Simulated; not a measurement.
Method: DFT PBE, scalar-relativistic, plane waves, PAW. All cells share a 420 eV cutoff and Γ-centred k meshes spaced about 0.3 Å⁻¹ or finer (0.25 for metals, 2π included). Collinear spin where magnetic atoms keep a moment.

Relaxed structures of GdTaO₄, with energies over the first row. Coordination counts O atoms around Gd and Ta (those within 1.25 times the shortest such distance or 1.15 times the sum of covalent radii, 1.27 where that leaves under three; a plus sign parts nearer from farther groups).

| # | form | sites | V (Å³/atom) | coordination | ΔE (meV/atom) | moments |
| --- | --- | --- | --- | --- | --- | --- |
| 1 | P2/c | Gd 2e; Ta 2f; O 4g, 4g | 12.9 | Gd 8, Ta 4+2 | 0 | ferromagnetic moments up to 6.8 μB |
| 2 | C2/c | Gd 4e; Ta 4e; O 8f, 8f | 12.9 | Gd 8, Ta 4+2 | 5 | ferromagnetic moments up to 6.8 μB |

A further structure, relaxed alike (ferromagnetic moments up to 6.8 μB):

```cif
data_structure
_symmetry_space_group_name_H-M 'Cmmm'
_symmetry_Int_Tables_number 65
_cell_length_a 7.0477
_cell_length_b 7.2778
_cell_length_c 3.2552
_cell_angle_alpha 90.000
_cell_angle_beta 90.000
_cell_angle_gamma 90.000
_cell_volume 166.97
loop_
_atom_site_label
_atom_site_type_symbol
_atom_site_symmetry_multiplicity
_atom_site_Wyckoff_symbol
_atom_site_fract_x
_atom_site_fract_y
_atom_site_fract_z
_atom_site_occupancy
Gd1 Gd 2 b 0.50000 0.00000 0.00000 1
Ta1 Ta 2 d 0.00000 0.00000 0.50000 1
O1 O 4 i 0.50000 0.67506 0.00000 1
O2 O 4 h 0.27775 0.00000 0.50000 1
```

Question: Where does it fall in the ranking, and at what energy?

Answer: It is the highest, 158 meV/atom above row 1, with space group Cmmm (No. 65) and 13.9 Å³/atom. Counting O atoms around Gd and Ta, this cell has Gd 6, Ta 6 and row 1 has Gd 8, Ta 4+2. Gd is surrounded by 6 O at 2.26–2.36 Å, 2 Gd at 3.26 Å, 4 O at 3.75 Å and 8 Ta at 3.88–3.99 Å; Ta has 6 O at 1.96–2.07 Å, 2 Ta at 3.26 Å, 4 O at 3.80 Å, 8 Gd at 3.88–3.99 Å and 4 O at 3.96 Å; O on a site of symmetry m2m has 2 Ta at 2.07 Å and 1 Gd at 2.36 Å; O on a site of symmetry 2mm has 1 Ta at 1.96 Å and 2 Gd at 2.26 Å.

Spin–orbit coupling, which can matter for Ta, is left out. The 4f shell of Gd is treated without a Hubbard U, which places its levels poorly. Another magnetic order may lie lower. With atoms moved at random, row 1 came back. Row 2 and the further cell had no clear such test and can be saddle points. Row 1 has the structure into which a cell as deposited in COD relaxes.

Time and hardware: 4 of the runs behind this (PBE cell relaxation; inputs of 6 to 12 atoms) took 3 to 17 min of wall time each, on one thread of Intel Xeon at 2.7 GHz. Launch command: `dft run input.yaml --threads 1 --pin off --max-ram 2560MiB --backend cpu --events-out ev --progress --plain --runs-dir out`. The hosts were shared, so the times are rough. The program was a development build.
